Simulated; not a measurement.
The system is WS2.

```
W S
1.0
     1.57900    0.91164    6.16333
    -1.57900    0.91164    6.16333
     0.00000   -1.82327    6.16333
W S
1 2
Direct
  0.00000 0.00000 0.00000
  0.58100 0.58100 0.58100
  0.75030 0.75030 0.75030
```

Measurements of this composition are mostly on another form, of space group No. 194.

Base run:

| Item | Value |
| --- | --- |
| Program | unnamed code |
| Functional | r2SCAN |
| Potentials or basis | all-electron LAPW, scalar-relativistic |
| Cutoff | 265 eV (chosen from the basis error) |
| Basis error allowed | 0.002 eV/atom |
| k mesh | 10 × 10 × 10 |
| Occupations | fermi-dirac, width 0.05 eV |
| Spin | no spin polarisation |

Its results: band gap on the k mesh 1.18 eV, indirect (least direct gap 2.37 eV); pressure 2.6 GPa; largest force 0.621 eV/Å.

Q: The run is repeated on the same cell with these changes: functional from r2SCAN to LDA. What comes out?

A: Band gap on the k mesh 0.99 eV, indirect (least direct gap 2.22 eV); pressure -3.6 GPa; largest force 0.585 eV/Å.

r2SCAN gives the wider gap, since meta-GGAs in the generalised Kohn-Sham scheme recover part of the derivative discontinuity.

Caveats: spin-orbit coupling is left out, which moves the levels of the heavy elements.

A k mesh can miss the band edges.

Wall times with 3 atoms in the input: LDA band structure, 88 s; r2SCAN band structure, 98 s. They ran on 2 threads of Intel Xeon at 2.5 GHz (Skylake/Cascade Lake). Each time covers all that its run computed. The hosts were shared, so the times are rough. The program was a development build.
